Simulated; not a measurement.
## Relaxation of Rh

Computed with DFT PBEsol, scalar-relativistic, plane waves, PAW. Run with 420 eV cutoff, 18×18×10 k-mesh, Gaussian smearing of 0.10 eV, no spin polarisation.

What was changed: relaxed at -1 GPa.

Command:

```bash
dft run input.yaml --threads 1 --pin off --max-ram 2560MiB --backend cpu --events-out ev --progress --plain --runs-dir out
```

Input:

```yaml
crystal:
  lattice:
    - [2.697531927, 0.0, 0.0]
    - [-1.3487659635, 2.3361311763, 0.0]
    - [0.0, 0.0, 4.3431820577]
  atoms:
    - { symbol: Rh, position: [0.6666666667, 0.3333333333, 0.75] }
    - { symbol: Rh, position: [0.3333333333, 0.6666666667, 0.25] }
basis:
  ecutwfc: 420
kpoints:
  mp_grid: { grid: [18, 18, 10] }
hamiltonian:
  xc: pbesol
scf:
  occupations: { method: gaussian, width: 0.1 }
output:
  forces: true
  stress: true
  eigenvalues: true
  write_density: true
  write_potential: true
  elf: true
  volumetric_format: npy
relax:
  adjacent_minimum: "off"
  f_tol: 0.008
  max_steps: 50
  cell: { stress_tol: 0.08, p_target: -1.0 }
```

F is the free energy. Steps run on the plane waves of an earlier cell, but the last one, and at times one on the way, on a freshly chosen basis, so a repeated geometry can differ a little in energy. The relaxation lowers the enthalpy F + PV at the target pressure, so F itself can rise.

Steps:

| step | F − F(1) (eV) | largest force component (eV/Å) | V (Å³/atom) | P (GPa) |
| --- | --- | --- | --- | --- |
| 1 | 0.0000 | 0.000 | 13.685 | -2.80 |
| 2 | -0.0024 | 0.000 | 13.523 | 0.63 |
| 3 | -0.0022 | 0.000 | 13.599 | -1.02 |
| 4 | -0.0020 | 0.000 | 13.599 | -1.02 |

Relaxed structure:

```
CELL_PARAMETERS angstrom
2.69195 0.00000 0.00000
-1.34597 2.33129 0.00000
0.00000 0.00000 4.33389
ATOMIC_POSITIONS crystal
Rh 0.66667 0.33333 0.75000
Rh 0.33333 0.66667 0.25000
```

The structure is hexagonal, space group P6_3/mmc (No. 194). Conventional cell: a = 2.692 Å, b = 2.692 Å, c = 4.334 Å, α = 90.00°, β = 90.00°, γ = 120.00°. Rh (site symmetry -6m2) has 12 Rh at 2.67 to 2.69 Å as nearest neighbours.

The run converged. Time: 14 s on 1 thread of Intel(R) Xeon(R) 6975P-C (Granite Rapids) (shared host), peak memory 0.45 GiB.